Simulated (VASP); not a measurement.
# KCl (Pm-3m) in VASP: notebook

The runs below take KCl through single point, with LDA.

Everything below comes from runs of VASP 6.6.1. Logs are shortened: lines on timing, memory, paths and dates and some standing lists are left out, and cuts for length are marked.

### 1 The crystal as given

It takes space group Pm-3m (No. 221, cubic). The conventional cell has a = 3.634 Å, b = 3.634 Å, c = 3.634 Å, α = 90.00°, β = 90.00°, γ = 90.00°. K (site symmetry m-3m) has 8 Cl at 3.15 Å as nearest neighbours. Around Cl (site symmetry m-3m) lie 8 K at 3.15 Å.

Measurements of this composition are mostly on another form, of space group No. 225.

### 2 Single point, LDA

File INCAR:

```
ALGO = Normal
EDIFF = 1E-7
ENCUT = 300
ISIF = 2
ISMEAR = 0
LASPH = True
LCHARG = False
LREAL = False
LWAVE = False
NBANDS = 15
NELM = 80
PREC = Accurate
SIGMA = 0.02
```

File KPOINTS:

```
k-points
0
Gamma
  6 6 6
```

File POSCAR:

```
KCl
1.0
    3.6340000000      0.0000000000      0.0000000000
    0.0000000000      3.6340000000      0.0000000000
    0.0000000000      0.0000000000      3.6340000000
K Cl
1 1
Direct
    0.0000000000      0.0000000000      0.0000000000
    0.5000000000      0.5000000000      0.5000000000
```

Potentials or basis: VASP PAW LDA potentials, release 64 (K_sv, Cl).

Started as:

```console
$ cat potpaw_LDA.64/K_sv/POTCAR potpaw_LDA.64/Cl/POTCAR > POTCAR
$ mpirun -np 1 vasp_std > vasp.out
```

OUTCAR:

```text
EDIFF = 1E-7
   ENCUT = 300
   ISIF = 2
   ISMEAR = 0
   LASPH = True
   LREAL = False
   NELM = 80
   PREC = Accurate

 ion  position               nearest neighbor table
   1  0.000  0.000  0.000-   2 3.15   2 3.15   2 3.15   2 3.15   2 3.15   2 3.15   2 3.15   2 3.15

   2  0.500  0.500  0.500-   1 3.15   1 3.15   1 3.15   1 3.15   1 3.15   1 3.15   1 3.15   1 3.15

  LATTYP: Found a simple cubic cell.
 ALAT       =     3.6340000000

  Lattice vectors:

 A1 = (   3.6340000000,   0.0000000000,   0.0000000000)
 A2 = (   0.0000000000,   3.6340000000,   0.0000000000)
 A3 = (   0.0000000000,   0.0000000000,   3.6340000000)

Analysis of symmetry for initial positions (statically):
=====================================================================
 Subroutine PRICEL returns:
 Original cell was already a primitive cell.

 Routine SETGRP: Setting up the symmetry group for a
 simple cubic supercell.

 Subroutine GETGRP returns: Found 48 space group operations
 (whereof 48 operations were pure point group operations)
 out of a pool of 48 trial point group operations.

The static configuration has the point symmetry O_h .

Analysis of symmetry for dynamics (positions and initial velocities):
=====================================================================
 Subroutine PRICEL returns:
 Original cell was already a primitive cell.

 Routine SETGRP: Setting up the symmetry group for a
 simple cubic supercell.

 Subroutine GETGRP returns: Found 48 space group operations
 (whereof 48 operations were pure point group operations)
 out of a pool of 48 trial point group operations.

The dynamic configuration has the point symmetry O_h .

 Subroutine INISYM returns: Found 48 space group operations
 (whereof 48 operations are pure point group operations),
 and found     1 'primitive' translations

----------------------------------------------------------------------------------------

                                     Primitive cell

  volume of cell :      47.9904

  direct lattice vectors                    reciprocal lattice vectors
     3.634000000  0.000000000  0.000000000     0.275178866  0.000000000  0.000000000
     0.000000000  3.634000000  0.000000000     0.000000000  0.275178866  0.000000000
     0.000000000  0.000000000  3.634000000     0.000000000  0.000000000  0.275178866

  length of vectors
     3.634000000  3.634000000  3.634000000     0.275178866  0.275178866  0.275178866

  position of ions in fractional coordinates (direct lattice)
     0.000000000  0.000000000  0.000000000
     0.500000000  0.500000000  0.500000000

  ion indices of the primitive-cell ions
   primitive index   ion index
                 1           1
                 2           2

----------------------------------------------------------------------------------------

 KPOINTS: k-points

Automatic generation of k-mesh.
 Grid dimensions read from file:
 generate k-points for:    6    6    6

 Generating k-lattice:

  Cartesian coordinates                     Fractional coordinates (reciprocal lattice)
     0.045863144  0.000000000  0.000000000     0.166666667  0.000000000  0.000000000
     0.000000000  0.045863144  0.000000000     0.000000000  0.166666667  0.000000000
     0.000000000  0.000000000  0.045863144     0.000000000  0.000000000  0.166666667

  Length of vectors
     0.045863144  0.045863144  0.045863144

  Shift w.r.t. Gamma in fractional coordinates (k-lattice)
     0.000000000  0.000000000  0.000000000

 Subroutine IBZKPT returns following result:
 ===========================================

 Found     20 irreducible k-points:

 Following reciprocal coordinates:
            Coordinates               Weight
  0.000000  0.000000  0.000000      1.000000
  0.166667  0.000000  0.000000      6.000000
  0.333333  0.000000  0.000000      6.000000
  0.500000  0.000000  0.000000      3.000000
  0.166667  0.166667  0.000000     12.000000
  0.333333  0.166667  0.000000     24.000000
[... 12 lines left out ...]
  0.500000  0.500000  0.333333      6.000000
  0.500000  0.500000  0.500000      1.000000
   k-points           NKPTS =     20   k-points in BZ     NKDIM =     20   number of bands    NBANDS=     15
   number of dos      NEDOS =    301   number of ions     NIONS =      2
   total plane-waves  NPLWV =  13824
   dimension x,y,z NGX =    24 NGY =   24 NGZ =   24
   dimension x,y,z NGXF=    48 NGYF=   48 NGZF=   48
   ions per type =               1   1
   NGX,Y,Z   is equivalent  to a cutoff of  10.98, 10.98, 10.98 a.u.
   NGXF,Y,Z  is equivalent  to a cutoff of  21.96, 21.96, 21.96 a.u.
 SYSTEM =  unknown system
   PREC   = accura    normal or accurate (medium, high low for compatibility)
   ISTART =      0    job   : 0-new  1-cont  2-samecut
   ICHARG =      2    charge: 1-file 2-atom 10-const
   ISPIN  =      1    spin polarized calculation?
   LNONCOLLINEAR =      F non collinear calculations
   LSORBIT =      F    spin-orbit coupling
   LASPH  =      T    aspherical Exc in radial PAW
   ENCUT  =  300.0 eV  22.05 Ry    4.70 a.u.   5.13  5.13  5.13*2*pi/ulx,y,z
   NELM   =     80;   NELMIN=  2; NELMDL= -5     # of ELM steps
   EDIFF  = 0.1E-06   stopping-criterion for ELM
   LREAL  =      F    real-space projection
   EDIFFG = 0.1E-05   stopping-criterion for IOM
   NSW    =      0    number of steps for IOM
   IBRION =     -1    ionic relax: 0-MD 1-quasi-New 2-CG
   NFREE  =      0    steps in history (QN), initial steepest desc. (CG)
   ISIF   =      2    stress and relaxation
   ISYM   =      2    0-nonsym 1-usesym 2-fastsym
   POTIM  = 0.5000    time-step for ionic-motion
   TEBEG  =    0.0;   TEEND  =   0.0 temperature during run
   PSTRESS=    0.0 pullay stress
   NELECT =      16.0000    total number of electrons
   NUPDOWN=      -1.0000    fix difference up-down
   EMIN   =  10.00;   EMAX   =-10.00  energy-range for DOS
   EFERMI =   0.00;   METHOD = LEGACY
   ISMEAR =     0;   SIGMA  =   0.02  broadening in eV -4-tet -1-fermi 0-gaus
   EFERMI_NEDOS =   21; number of points for ismear=-14 and -15
   IALGO  =     38    algorithm
   IMIX   =      4    mixing-type and parameters
     AMIX     =   0.40;   BMIX     =  1.00
     AMIX_MAG =   1.60;   BMIX_MAG =  1.00
  volume/ion in A,a.u.               =      24.00       161.93
  Fermi-wavevector in a.u.,A,eV,Ry     =   1.135176  2.145172 17.532804  1.288625
  Thomas-Fermi vector in A             =   2.271881
   LORBIT       =      0    0 simple, 1 ext, 2 COOP (PROOUT), +10 PAW based schemes
   GGA     = CA    functional components
   LHFCALC =     F    Hartree Fock is set to
   AEXX    =    0.0000 exact exchange contribution
   IVDW    =     0    specifies the selected vdW correction
   LEPSILON=     F    determine dielectric tensor
   LRPA    =     F    only Hartree local field effects (RPA)
 non-spin polarized calculation
 Gauss-broadening in eV      SIGMA  =   0.02
  energy-cutoff  :      300.00
  volume of cell :       47.99
 maximum number of plane-waves:       587
 NGX is ok and might be reduce to    24
   NGX = 11   NGY = 11   NGZ = 11

 number of electron      16.0000003 magnetization

 Free energy of the ion-electron system (eV)
  ---------------------------------------------------
  ext. energy  EPLUGINS =         0.00000000
  ---------------------------------------------------
  free energy    TOTEN  =        -7.34687360 eV

  energy without entropy =       -7.34687360  energy(sigma->0) =       -7.34687360

 E-fermi :  -0.0530     XC(G=0):  -9.3531

 val. band max:       -0.1536379665   @ k =   0.5000   0.5000   0.0000
 cond. band min:       4.9829579248   @ k =   0.0000   0.0000   0.0000
 fundamental gap:      5.1365958912
 Fermi energy:        -0.0530150145

 k-point     1 :       0.0000    0.0000    0.0000
  band No.  band energies     occupation
      1     -27.6111      2.00000
      2     -12.9941      2.00000
      3     -11.1873      2.00000
      4     -11.1873      2.00000
      5     -11.1873      2.00000
      6      -0.3933      2.00000
      7      -0.3933      2.00000
      8      -0.3933      2.00000
      9       4.9830      0.00000
     10       5.8726      0.00000
     11       5.8726      0.00000
     12      10.7461      0.00000
     13      10.7461      0.00000
     14      10.7461      0.00000
     15      14.0017      0.00000

 k-point     2 :       0.1667    0.0000    0.0000
  band No.  band energies     occupation
      1     -27.6005      2.00000
      2     -13.0546      2.00000
      3     -11.1716      2.00000
      4     -11.1716      2.00000
      5     -11.1450      2.00000
      6      -1.0520      2.00000
      7      -0.4101      2.00000
      8      -0.4101      2.00000
      9       5.6825      0.00000
     10       6.1329      0.00000
     11       6.6292      0.00000
     12      10.6453      0.00000
     13      10.6453      0.00000
     14      10.9059      0.00000
     15      12.8032      0.00000

 k-point     3 :       0.3333    0.0000    0.0000
  band No.  band energies     occupation
      1     -27.5792      2.00000
      2     -13.1826      2.00000
      3     -11.1411      2.00000
      4     -11.1411      2.00000
      5     -11.0408      2.00000
      6      -2.0660      2.00000
      7      -0.4471      2.00000
      8      -0.4471      2.00000
      9       6.8493      0.00000
     10       7.0600      0.00000
     11       8.1234      0.00000
     12      10.6068      0.00000
     13      10.6068      0.00000
     14      10.8542      0.00000
     15      11.2811      0.00000

 k-point     4 :       0.5000    0.0000    0.0000
  band No.  band energies     occupation
      1     -27.5686      2.00000
      2     -13.2493      2.00000
      3     -11.1263      2.00000
      4     -11.1263      2.00000
      5     -10.9793      2.00000
      6      -2.4933      2.00000
      7      -0.4674      2.00000
      8      -0.4674      2.00000
      9       7.4787      0.00000
     10       8.0314      0.00000
     11       8.7087      0.00000
     12       9.7525      0.00000
     13      10.7226      0.00000
     14      10.7226      0.00000
     15      11.5129      0.00000
[... 235 lines left out ...]
 k-point    18 :       0.5000    0.3333    0.3333
  band No.  band energies     occupation
      1     -27.5132      2.00000
      2     -12.5365      2.00000
      3     -11.4555      2.00000
      4     -11.4199      2.00000
      5     -11.3899      2.00000
      6      -1.8784      2.00000
      7      -1.6527      2.00000
      8      -1.4292      2.00000
      9       7.6935      0.00000
     10       8.3172      0.00000
     11       8.4908      0.00000
     12      10.0313      0.00000
     13      10.1617      0.00000
     14      10.4924      0.00000
     15      12.9277      0.00000

 k-point    19 :       0.5000    0.5000    0.3333
  band No.  band energies     occupation
      1     -27.5041      2.00000
      2     -12.4205      2.00000
      3     -11.5040      2.00000
      4     -11.5040      2.00000
      5     -11.3803      2.00000
      6      -1.8898      2.00000
      7      -1.8898      2.00000
      8      -1.5922      2.00000
      9       7.7819      0.00000
     10       8.6996      0.00000
     11       8.6996      0.00000
     12       9.5145      0.00000
     13      10.7820      0.00000
     14      10.7820      0.00000
     15      12.7703      0.00000

 k-point    20 :       0.5000    0.5000    0.5000
  band No.  band energies     occupation
      1     -27.4952      2.00000
      2     -12.3606      2.00000
      3     -11.4745      2.00000
      4     -11.4745      2.00000
      5     -11.4745      2.00000
      6      -1.9715      2.00000
      7      -1.9715      2.00000
      8      -1.9715      2.00000
      9       8.8509      0.00000
     10       8.8509      0.00000
     11       8.8509      0.00000
     12      10.2655      0.00000
     13      10.2655      0.00000
     14      10.2655      0.00000
     15      12.8053      0.00000

------------------------ aborting loop because EDIFF is reached ----------------------------------------

  FORCE on cell =-STRESS in cart. coord.  units (eV):
  Direction    XX          YY          ZZ          XY          YZ          ZX
  --------------------------------------------------------------------------------------
  -------------------------------------------------------------------------------------
  Total       -0.0623330     -0.0623330     -0.0623330      0.0000000     -0.0000000      0.0000000
  in kB       -2.0810086     -2.0810086     -2.0810086      0.0000000     -0.0000000      0.0000000
  external PRESSURE =      -2.0810086 kB  Pullay stress =       0.0000000 kB

 VOLUME and BASIS-vectors are now :
 -----------------------------------------------------------------------------
  energy-cutoff  :      300.00
  volume of cell :       47.99
      direct lattice vectors                 reciprocal lattice vectors
     3.634000000  0.000000000  0.000000000     0.275178866  0.000000000  0.000000000
     0.000000000  3.634000000  0.000000000     0.000000000  0.275178866  0.000000000
     0.000000000  0.000000000  3.634000000     0.000000000  0.000000000  0.275178866

 POSITION                                       TOTAL-FORCE (eV/Angst)
 -----------------------------------------------------------------------------------
      0.00000      0.00000      0.00000         0.000000      0.000000      0.000000
      1.81700      1.81700      1.81700         0.000000      0.000000      0.000000
 -----------------------------------------------------------------------------------
    total drift:                                0.000000      0.000000     -0.000000

  FREE ENERGIE OF THE ION-ELECTRON SYSTEM (eV)
  ---------------------------------------------------
  free  energy   TOTEN  =        -7.3468736031 eV

  energy  without entropy=       -7.3468736031  energy(sigma->0) =       -7.34687360
```

Run time: 3.6 s. Hardware: 1 thread of Intel Xeon Platinum 8488C (Sapphire Rapids), shared host; peak memory 0.12 GiB.

Results:

```yaml
Free_energy: -7.3469 eV
Pressure: -0.2 GPa
Band_gap_on_the_k_mesh: 5.14 eV, indirect (least direct gap 5.38 eV)
```

Caveat: the cutoff is under 1.25 times the usual one of these potentials, so pressure, stress and relaxed cells hold a basis-set (Pulay) error.

### 3 Single point, LDA

Edit INCAR of step 2 so:

```diff
@@ -2,3 +2,3 @@
 EDIFF = 1E-7
-ENCUT = 300
+ENCUT = 350
 ISIF = 2
```

KPOINTS is that of step 2.

POSCAR is that of step 2.

Potentials or basis: VASP PAW LDA potentials, release 64 (K_sv, Cl).

Started as:

```console
$ cat potpaw_LDA.64/K_sv/POTCAR potpaw_LDA.64/Cl/POTCAR > POTCAR
$ mpirun -np 1 vasp_std > vasp.out
```

Wall time 3.7 s (1 thread of Intel Xeon Platinum 8488C (Sapphire Rapids), shared host); peak memory 0.12 GiB.

It converged, with:

* Free energy: -7.3484 eV
* Pressure: 0.1 GPa
* Band gap on the k mesh: 5.14 eV, indirect (least direct gap 5.38 eV)

Levels at points of the mesh, in eV from the valence-band top:
```csv
k point,band 4,band 5,band 6,band 7,band 8,band 9,band 10,band 11,band 12,band 13
"(0.00, 0.00, 0.00)",-11.03,-11.03,-0.24,-0.24,-0.24,5.14,6.02,6.02,10.90,10.90
"(0.50, 0.00, 0.00)",-10.97,-10.83,-2.34,-0.31,-0.31,7.63,8.18,8.86,9.90,10.88
"(0.50, 0.50, 0.00)",-11.44,-10.93,-1.49,-1.49,0.00,5.88,7.17,8.81,8.81,12.33
"(0.50, 0.50, 0.50)",-11.32,-11.32,-1.82,-1.82,-1.82,9.00,9.00,9.00,10.42,10.42
```

A k mesh can miss the band edges. LDA gaps usually lie below the measured ones, often by a third to a half.

### 4 Single point, LDA

Edit INCAR of step 3 so:

```diff
@@ -2,3 +2,3 @@
 EDIFF = 1E-7
-ENCUT = 350
+ENCUT = 400
 ISIF = 2
```

KPOINTS is that of step 3.

POSCAR is that of step 3.

Started as:

```console
$ cat potpaw_LDA.64/K_sv/POTCAR potpaw_LDA.64/Cl/POTCAR > POTCAR
$ mpirun -np 1 vasp_std > vasp.out
```

Run time: 3.8 s. Hardware: 1 thread of Intel Xeon Platinum 8488C (Sapphire Rapids), shared host; peak memory 0.12 GiB.

Results (log left out):

```yaml
Free_energy: -7.3481 eV
Pressure: 0.2 GPa
Band_gap_on_the_k_mesh: 5.14 eV, indirect (least direct gap 5.37 eV)
```

Levels at points of the mesh, in eV from the valence-band top:
| k point | band 6 | band 7 | band 8 | band 9 | band 10 | band 11 |
| --- | --- | --- | --- | --- | --- | --- |
| (0.00, 0.00, 0.00) | -0.24 | -0.24 | -0.24 | 5.14 | 6.02 | 6.02 |
| (0.50, 0.00, 0.00) | -2.34 | -0.31 | -0.31 | 7.63 | 8.18 | 8.86 |
| (0.50, 0.50, 0.00) | -1.49 | -1.49 | 0.00 | 5.88 | 7.17 | 8.81 |
| (0.50, 0.50, 0.50) | -1.82 | -1.82 | -1.82 | 9.00 | 9.00 | 9.00 |

A k mesh can miss the band edges. LDA gaps usually lie below the measured ones, often by a third to a half.

### 5 Single point, LDA

Edit INCAR of step 4 so:

```diff
@@ -2,3 +2,3 @@
 EDIFF = 1E-7
-ENCUT = 400
+ENCUT = 450
 ISIF = 2
```

KPOINTS is that of step 4.

POSCAR is that of step 4.

Started as:

```console
$ cat potpaw_LDA.64/K_sv/POTCAR potpaw_LDA.64/Cl/POTCAR > POTCAR
$ mpirun -np 1 vasp_std > vasp.out
```

Wall time 6.7 s (1 thread of Intel Xeon Platinum 8488C (Sapphire Rapids), shared host); peak memory 0.13 GiB.

The run converged. Its results:

```yaml
Free_energy: -7.3478 eV
Pressure: 0.1 GPa
Band_gap_on_the_k_mesh: 5.14 eV, indirect (least direct gap 5.37 eV)
```

Levels at points of the mesh, in eV from the valence-band top:
```tsv
k point	band 6	band 7	band 8	band 9	band 10	band 11
(0.00, 0.00, 0.00)	-0.24	-0.24	-0.24	5.14	6.02	6.02
(0.50, 0.00, 0.00)	-2.34	-0.31	-0.31	7.63	8.18	8.86
(0.50, 0.50, 0.00)	-1.49	-1.49	0.00	5.88	7.17	8.81
(0.50, 0.50, 0.50)	-1.82	-1.82	-1.82	9.00	9.00	9.00
```

A k mesh can miss the band edges. As with any semilocal functional, this LDA gap is likely too small.

[end of part 1 of 2]
